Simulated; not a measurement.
C2H4 on a (111) slab of Al (Fm-3m (No. 225)), 3 planes, outer planes Al (top) and Al (bottom), 1 a cell of 61.8 Å², relaxed and still whole (its atoms last):

```yaml
crystal:
  lattice:
    - [8.44864, 0.00000, 0.00000]
    - [-4.22432, 7.31673, 0.00000]
    - [0.00000, 0.00000, 22.59886]
  atoms:
    - { symbol: Al, position: [0.22222, 0.11111, 0.35400] }
    - { symbol: Al, position: [0.22222, 0.44444, 0.35400] }
    - { symbol: Al, position: [0.22222, 0.77778, 0.35400] }
    - { symbol: Al, position: [0.55556, 0.11111, 0.35400] }
    - { symbol: Al, position: [0.55556, 0.44444, 0.35400] }
    - { symbol: Al, position: [0.55556, 0.77778, 0.35400] }
    - { symbol: Al, position: [0.88889, 0.11111, 0.35400] }
    - { symbol: Al, position: [0.88889, 0.44444, 0.35400] }
    - { symbol: Al, position: [0.88889, 0.77778, 0.35400] }
    - { symbol: Al, position: [0.44366, 0.22071, 0.45870] }
    - { symbol: Al, position: [0.44527, 0.55570, 0.45935] }
    - { symbol: Al, position: [0.44365, 0.88914, 0.45884] }
    - { symbol: Al, position: [0.77710, 0.22162, 0.45905] }
    - { symbol: Al, position: [0.77707, 0.55567, 0.45929] }
    - { symbol: Al, position: [0.77714, 0.88768, 0.45923] }
    - { symbol: Al, position: [0.11121, 0.22165, 0.45907] }
    - { symbol: Al, position: [0.11117, 0.55565, 0.45910] }
    - { symbol: Al, position: [0.11212, 0.88914, 0.45885] }
    - { symbol: Al, position: [0.66623, 0.33292, 0.56358] }
    - { symbol: Al, position: [0.66667, 0.66675, 0.56465] }
    - { symbol: Al, position: [0.66613, 0.99995, 0.56365] }
    - { symbol: Al, position: [0.99981, 0.33296, 0.56421] }
    - { symbol: Al, position: [0.00037, 0.66664, 0.56370] }
    - { symbol: Al, position: [0.00040, 0.99985, 0.56367] }
    - { symbol: Al, position: [0.33334, 0.33295, 0.56367] }
    - { symbol: Al, position: [0.33281, 0.66669, 0.56379] }
    - { symbol: Al, position: [0.33328, 0.00000, 0.56689] }
    - { symbol: C, position: [0.25230, 0.99302, 0.69864] }
    - { symbol: C, position: [0.42003, 0.01277, 0.69861] }
    - { symbol: H, position: [0.12944, 0.85842, 0.69813] }
    - { symbol: H, position: [0.23183, 0.11059, 0.70019] }
    - { symbol: H, position: [0.54289, 0.14726, 0.69987] }
    - { symbol: H, position: [0.44041, 0.89505, 0.69793] }
```

Computed with DFT PBE+D3(BJ), scalar-relativistic, plane waves, PAW. Settings: cutoff 420 eV, Γ-centred mesh 3×3×1 on the computed 33-atom cell, Gaussian smearing of 0.10 eV; no spin polarisation. The cell repeats along c with a dipole correction in the vacuum.

It binds with 0.32 eV a molecule against the clean slab and the free molecule (no zero-point or thermal terms); its shortest contact is C–Al 3.05 Å. Take first-order desorption with no barrier to adsorption, no reaction on the face and an assumed prefactor of 10^13 s⁻¹.

(1) How long does a molecule stay at 300 K?

(2) Where does its peak lie in a desorption experiment heated at 5 K/s?

(3) Is this physisorption or chemisorption?

## Answers

(1) τ = ν⁻¹·exp(E/k_BT) with k_BT = 0.0259 eV: E/k_BT = 12.4, so τ ≈ 2×10^-8 s. At about one hit a site a second (10⁻⁶ mbar) the coverage is near τ × 1 s⁻¹, so a layer needs roughly 4×10^1 mbar.

(2) The peak obeys E/(k_B·T_p²) = (ν/β)·exp(−E/k_BT_p). Solving gives T_p ≈ 125 K (E/k_BT_p = 29.8). An error of 0.1 eV in E moves it by about 39 K, and larger molecules have larger prefactors, which lowers it.

(3) The tightest contact, C–Al 3.05 Å, is 1.55 times the sum of covalent radii, and deformation and lateral interaction add up to +0.01 eV; about 0.02 e cross the plane between them. This is physisorption.

Wall time of the runs, where recorded: PBE+D3(BJ) cell relaxation, 2.6 s on 2 threads; PBE+D3(BJ) single point (3 runs, 6 to 33 atoms), 3.6 to 20 s each on 4 threads; PBE+D3(BJ) relaxation (4 runs, 6 to 33 atoms), 10 s to 6 min each on 4 threads. They ran on various Arm Neoverse and Intel Xeon processors. Launch command of the longest: `dft run input.yaml --threads 4 --pin off --max-ram 10240MiB --backend cpu --events-out ev --progress --plain --runs-dir out`. Each time covers all that its run computed. The hosts were shared, so the times are rough. The program was a development build.
